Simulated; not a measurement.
# GaN: moving Ga off its site

GaN, P6_3mc, a = 3.180 Å, c = 5.166 Å (as given, not relaxed at this level: 1.1 GPa, forces to 0.14 eV/Å). The program: r2SCAN, PAW, 500 eV, Γ-centred 12×12×6 mesh on 4 atoms, Gaussian smearing 0.05 eV; no spin polarisation.

```xyz
4
Lattice="3.1800 0.0000 0.0000 -1.5900 2.7540 0.0000 0.0000 0.0000 5.1660" Properties=species:S:1:pos:R:3 pbc="T T T"
Ga    0.0000    1.8360    0.0000
Ga    1.5900    0.9180    2.5830
N     0.0000    1.8360    1.9373
N     1.5900    0.9180    4.5203
```

Atom 1 (Ga) moves by x along the unit vector (0.000, 0.000, 1.000), with its periodic images; all else is held. y is the free energy of the cell over the start, F the force along the path summed over the moved atoms.

| x (Å) | y (meV) | F (eV/Å) |
| --- | --- | --- |
| -0.300 | ? | ? |
| -0.240 | 434.2 | 3.19 |
| -0.180 | 257.7 | 2.66 |
| -0.120 | 118.2 | 1.95 |
| -0.060 | 27.8 | 1.03 |
| 0.000 | 0.0 | -0.14 |
| 0.120 | 197.5 | -3.37 |
| 0.180 | 463.3 | -5.56 |
| 0.240 | 875.2 | -8.26 |
| 0.300 | 1467.1 | -11.59 |

Fit y = c1 x + c2 x² + c3 x³ to the energies of the other rows, give the force constant, and predict energy and force of the missing row.

Least squares on the rows shown. y = 67.876 x + 11368 x² + 15398 x³. The force constant is 2 c2 = 22.7 eV/Å² (for all images moving together, not for a lone atom). The force −dy/dx at the missing row is 2.60 eV/Å (computed 3.54). With a term in x⁴ added, the coefficient of x² becomes 10757, 5 % less, which shows how far this figure hangs on the form. At x = -0.300 the fit asked for gives 587.0 meV. The run gave 637.0 meV, so the fit is 50.0 meV too low, 3.4 % of the span of the series, against an rms of 7.8 meV on the fitted rows. The row lies outside the fitted range. With a term in x⁴ added, a fit to the same known rows predicts 645.7 meV, so most of the miss is curvature that the known rows already hold.

Time and hardware: 10 of the runs behind this (r2SCAN single point; inputs of 4 atoms) took 4.7 to 6.1 s of wall time each (median 5 s), on 2 threads of Intel Xeon 6975P-C (Granite Rapids). Launch command: `dft run input.yaml --threads 2 --pin off --max-ram 5120MiB --backend cpu --events-out ev --progress --plain --runs-dir out`. The hosts were shared with other jobs. The program was a development build.
